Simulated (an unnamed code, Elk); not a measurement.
# Code against code: SrTl (Pm-3m)

```yaml
crystal:
  lattice:
    - [4.03200, 0.00000, 0.00000]
    - [0.00000, 4.03200, 0.00000]
    - [0.00000, 0.00000, 4.03200]
  atoms:
    - { symbol: Sr, position: [0.00000, 0.00000, 0.00000] }
    - { symbol: Tl, position: [0.50000, 0.50000, 0.50000] }
```

Cell and positions are as listed in the database, not relaxed. Both programs use LDA, scalar-relativistic bands, a 8×8×8 mesh for the density and a 12×12×12 mesh for the levels. Elk 11.2.3 with local patches: APW+lo, RKmax 7.5, extra and conduction local orbitals on the fine mesh. The unnamed code: LAPW with a basis error target of 1 meV/atom.

Task: How do the interband spectra along x compare, as means of ε₂ over windows of 3 eV (independent particles; Gaussian lines of σ = 0.15 eV in the unnamed code, Lorentzian lines of half width 0.11 eV in Elk)?

Result: 

```
window (eV)   Elk  unnamed  unnamed/Elk
     3 to 6  3.74    3.75        1.00
     6 to 9  1.67    1.68        1.00
    9 to 12  0.52    0.48        0.92
   12 to 15  0.55    0.55        1.00
   15 to 18  0.25    0.22        0.87
   18 to 21  1.13    1.15        1.02
   21 to 24  1.35    1.38        1.03
   24 to 27  0.99    1.00        1.01
```

Lorentzian tails move some weight between windows, most of all next to a gap or a strong peak.

Task: And the Drude plasma energy along x?

Result: Elk's sum at the mesh points (smearing 0.11 eV) gives 5.65 eV, the unnamed code's at the mesh points (smearing 0.027 eV) 6.12 eV, and a sum over the unnamed code's slopes with each state quadratic over its cell 5.39 eV. Sums at mesh points hang on mesh and smearing, so their spread is mostly sampling and not basis.

Limits of these numbers: no spin-orbit coupling on heavy atoms; these sums move with the mesh, by several per cent and more for small sheets.

Wall times with 2 atoms in the input: LDA band structure in the unnamed code, 2.6 min on one thread of Arm Neoverse V2. The times give a sense of scale. The hosts were shared with other jobs. The unnamed code was a development build.
